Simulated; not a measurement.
**Stress against strain in Ru**

```xyz
2
Lattice="2.7058 0.0000 0.0000 -1.3529 2.3433 0.0000 0.0000 0.0000 4.2819" Properties=species:S:1:pos:R:3 pbc="T T T"
Ru    0.0000    1.5622    1.0705
Ru    1.3529    0.7811    3.2114
```

Atoms are numbered in the order listed.

Conventional cell: a = 2.706 Å, b = 2.706 Å, c = 4.282 Å, α = 90.00°, β = 90.00°, γ = 120.00°. Around Ru (atom 1) lie 12 Ru at 2.65 to 2.71 Å.

The cell is COD entry 9017842, as deposited and not checked against the literature; nothing was relaxed.

All numbers below come from DFT, PBE, all-electron LAPW, scalar-relativistic.

The runs use a Γ-centred 14×14×8 k mesh, Fermi–Dirac smearing of 0.03 eV, basis error target 0.5 meV/atom, no spin polarisation.

The strain is applied along the Cartesian axes of the cell as listed (the other components stay zero). Fractional coordinates are held (clamped ions).

σ is the change of stress from the unstrained cell, whose pressure is 4.49 GPa (positive in compression); in σ tension is positive, so slopes are stress–strain coefficients at that pressure. In a metal the k mesh adds noise.

Only quantities that a quadratic follows smoothly over the whole series are listed; rougher ones are left out.

```
    εzz  σzz (GPa)  σxx (GPa)
-0.0300     -22.88      -6.15
-0.0200     -14.68      -3.92
 0.0000       0.00       0.00
 0.0100       6.47       1.74
 0.0200      12.51       3.30
 0.0300      18.00       4.75
```

Question: Fit the series and read off the stiffness at zero strain.

Answer: Least-squares fits y = p0 + p1 x + p2 x² to the rows give σzz (GPa): p1 = 681, p2 = -2700; σxx (GPa): p1 = 181, p2 = -780. So C33 = 681 GPa and C13 = 181 GPa, for these axes.

Question: One run, at εzz = -0.0100, is withheld. Predict its row.

Answer: The fits give -7.10, -1.89; the run gave -7.03, -1.88.

Time and hardware: 7 timed runs behind this (inputs of 2 atoms) took 21 to 34 s of wall time each (median 25 s), on one thread of Intel Xeon 6975P-C (Granite Rapids), where recorded. Some hosts were shared with other jobs. The program was a development build.
